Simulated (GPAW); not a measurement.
Crystal: Cu.

```
CELL_PARAMETERS angstrom
2.53076 0.00000 0.00000
-1.26538 2.19171 0.00000
0.00000 0.00000 8.26182
ATOMIC_POSITIONS crystal
Cu 0.66667 0.33333 0.75000
Cu 0.00000 0.00000 0.50000
Cu 0.33333 0.66667 0.25000
Cu 0.00000 0.00000 0.00000
```

This isn't the form of Cu at room conditions, which is fcc.

| Property | Result |
| --- | --- |
| Program | GPAW 26.7.0 |
| Task | relaxation of cell and atoms |
| Functional | PBEsol |
| Potentials or basis | PAW data sets generated in the run's folder for this functional |
| Cutoff | 600 eV |
| Basis | pw |
| k mesh | 8 × 8 × 2 |
| Occupations | fermi-dirac, width 0.05 eV |
| Spin | no spin polarisation |

At the start: pressure 0.4 GPa; volume 11.46 Å³/atom.

Q: Where does the relaxation end?

A: Over 7 steps the energy falls by 2.5 meV/atom and the volume is 11.50 Å³/atom (+0.4 %); space group P6_3/mmc (No. 194, to 0.05 Å).

Step by step:
| step | energy change (eV) | largest force (eV/Å) | pressure (GPa) | volume (Å³) |
| --- | --- | --- | --- | --- |
| 1 | 0.0000 | 0.0000 | 0.45 | 45.83 |
| 2 | -0.0005 | 0.0000 | 0.39 | 45.84 |
| 3 | -0.0074 | 0.0000 | -0.78 | 46.17 |
| 4 | -0.0083 | 0.0000 | -0.86 | 46.20 |
| 5 | -0.0092 | 0.0000 | -0.78 | 46.18 |
| 6 | -0.0099 | 0.0000 | -0.46 | 46.09 |
| 7 | -0.0099 | 0.0000 | -0.11 | 45.99 |

Final structure:
```cif
data_structure
_symmetry_space_group_name_H-M 'P 1'
_symmetry_Int_Tables_number 1
_cell_length_a 2.5567
_cell_length_b 2.5567
_cell_length_c 8.1239
_cell_angle_alpha 90.000
_cell_angle_beta 90.000
_cell_angle_gamma 120.000
_cell_volume 45.99
loop_
_atom_site_label
_atom_site_type_symbol
_atom_site_fract_x
_atom_site_fract_y
_atom_site_fract_z
_atom_site_occupancy
Cu1 Cu 0.66667 0.33333 0.75000 1
Cu2 Cu 0.00000 0.00000 0.50000 1
Cu3 Cu 0.33333 0.66667 0.25000 1
Cu4 Cu 0.00000 0.00000 0.00000 1
```

Caveat: the k mesh is coarse (spacing up to 0.38 Å⁻¹), so the values aren't converged; with this Cu data set, volumes or pressures lay over 1.5 % or 2 GPa off other programs in two to four cells of ten; the real-space grid changes only in steps as the cell moves.

Timing: the PBEsol cell relaxation behind this (4 atoms in its input) took 2.4 min (wall time) on one thread of Intel Xeon Platinum 8488C (Sapphire Rapids). The host was shared with other jobs, which can slow a run.
